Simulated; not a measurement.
BN: from supercell energies to defect levels (O on the N site)

Level of theory: DFT PBE, scalar-relativistic, plane waves, PAW. Run with 420 eV cutoff, 2×2×2 k-mesh, Gaussian smearing of 0.01 eV, collinear spin in charge 0 alone.

Host crystal, relaxed:

```
B N
1.0
     2.51218    0.00000    0.00000
    -1.25609    2.17561    0.00000
     0.00000    0.00000    8.34316
B N
2 2
Direct
  0.33333 0.66667 0.25000
  0.66667 0.33333 0.75000
  0.33333 0.66667 0.75000
  0.66667 0.33333 0.25000
```

The O on the N site was set at (0.333, 0.667, 0.750) of the host cell, in a supercell of 48 sites (547 Å³), relaxed at fixed cell in each charge q. The host's Kohn–Sham gap is 4.40 eV and its static dielectric constant 4.4 (mean). For each charge: the supercell's free energy over the neutral one with q electrons exchanged at the valence band top, F(q) − F(0) + qE_v; the image-charge term; and the term that aligns the potential far from the defect with the host's.

```
 q F(q) − F(0) + qE_v (eV) image charge (eV) alignment (eV)
+1                   -4.107              0.571           0.100
 0                    0.000              0.000           0.000
-1                    4.551              0.571          -0.345
```

Q: Add the terms and find the levels between neighbouring charges, ε(q/q′) = [A(q′) − A(q)]/(q − q′), with and without the two corrections.

A: A(q): -3.437 eV for +1, 0.000 eV for 0, 4.777 eV for -1.
| level | corrected (eV over E_v) | uncorrected (eV) |
| --- | --- | --- |
| (+1/0) | 3.44 | 4.11 |
| (0/-1) | 4.78 | 4.55 |

As a check, a point charge in a simple cubic cell of this volume has q²αe²/(2εL) = 0.573 q² eV (e² = 14.40 eV Å, α = 2.837, L = 8.18 Å); the shape of the real cell and the anisotropy of ε can change it somewhat. The term grows as q², so it pushes donor levels down and acceptor levels up. The program doubts the alignment for q = +1, -1, so levels beside it are uncertain by about that term.

Q: Which of these charges is lowest with the Fermi level at the valence band top, at mid-gap and at the conduction band bottom?

A: The line A(q) + qE_F that lies lowest gives the charge: +1 at E_F = 0.00 eV, +1 at E_F = 2.20 eV, 0 at E_F = 4.40 eV. (0/-1) falls outside this Kohn–Sham gap, so the change of charge isn't reached within it; the real gap is usually wider and may hold a localised level, while a level that comes from a carrier in the host's bands only marks the band edge and moves with it. In charge 0, -1 the cell has partly filled levels, from a carrier spread over the host's bands, a defect level that the small cell broadens into a band, or a degenerate defect level that the symmetric start can't split, so the levels beside it are doubtful. In charge -1 the extra carrier may sit in the host's bands, sampled away from their edge; a term of -0.35 eV would put the level beside it at that edge (it also undoes corrections that don't apply to a spread carrier) and isn't included above. Charges beyond those computed could lie lower near the band edges.

Q: The neutral defect forms at 1.52 eV with atoms taken from and returned to the elements. What are the formation energies at those three Fermi levels, and what share of sites would hold the defect at 1200 K with E_F at mid-gap, if the host still stood at that temperature?

A: E_f = E_f(0) + A(q) + qE_F = -1.92, 0.28, 1.52 eV. With E_f this low the dilute formula fails: the defect would form in large numbers and pin the Fermi level, or these chemical potentials lie outside the host's range of stability. Both elements stand at their elemental potentials, a limit that the host or competing compounds often put out of reach. The small cell and the narrow Kohn–Sham gap leave errors of tenths of an eV or more.

Run times: 7 of the runs behind this (inputs of 2 to 48 atoms) needed 0.82 to 52 s of wall time each (median 14 s), on 1 to 8 threads of Intel Xeon 6975P-C (Granite Rapids), where recorded. Of these: PBE single point, 2.5 s on 4 threads; PBE relaxation (3 runs), 14 to 52 s each on 4 threads. Launch command of the longest: `dft run input.yaml --threads 4 --pin off --max-ram 6144MiB --backend cpu --events-out ev --progress --plain --runs-dir out`. This isn't a like-for-like benchmark. Some machines were shared, and the program was a development build.
